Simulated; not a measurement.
**VO2 under changes of volume**

One of the cells (12.336 Å³/atom); the others are scaled copies at fixed shape and fractional positions:

```
V O
1.0
     2.51207   -1.53360    0.00000
     2.51207    1.53360    0.00000
    -1.55291    0.00000    4.80323
V O
1 2
Direct
  0.00000 0.00000 0.00000
  0.26167 0.26167 0.79892
  0.73833 0.73833 0.20108
```

The cell comes from a database or a generator and needn't be the stable form of this composition.

```yaml
Program: an electronic-structure code
Functional: LDA
Potentials_or_basis: built-in PAW
Cutoff: "420 eV (not typed: the program's choice for these potentials)"
k_mesh: 10 × 10 × 6
Occupations: fermi-dirac, width 0.05 eV
Spin: collinear spin, ferromagnetic start
Starting_moments: "[2.0, 0.0, 0.0] μB"
```

```tsv
volume (Å³/atom)	energy over the lowest point (meV/atom)	pressure (GPa)	largest force (eV/Å)
11.596	0.00	-8.3	0.575
11.843	15.81	-12.0	0.682
12.090	37.06	-15.4	0.882
12.336	?	?	?
12.583	93.51	-20.9	1.331
12.830	127.65	-23.3	1.546
13.077	165.17	-25.3	1.748
```

What does the run at 12.336 Å³/atom give?

Energy over the lowest point 63.12 meV/atom; pressure -18.3 GPa; largest force 1.107 eV/Å.

Worked out: A Birch-Murnaghan fit of order 3 (a polynomial in V^(-2/3)) to the other rows has no minimum within the range. It gives 63.10 meV/atom at 12.336 Å³/atom, against the run's 63.12, and -dE/dV = -18.4 GPa, against -18.3.

Energies are extrapolated to zero smearing.

Caveats: the PAW data sets come from PBE, with cores solved anew for the run's functional, which leaves a small shift of forces and pressure; forces of over 1 eV/Å show positions far from the minimum, so gaps and moduli don't describe the material at rest (some runs).

Cost: 7 timed runs behind this (LDA single point; inputs of 3 atoms) needed 9.5 to 13 s of wall time each (median 11 s), on one thread of Intel Xeon at 2.3 GHz. Launch command: `dft run input.yaml --threads 1 --pin off --max-ram 3584MiB --backend cpu --events-out ev --progress --plain --runs-dir out`. The hosts were shared, so the times are rough. The program was a development build.
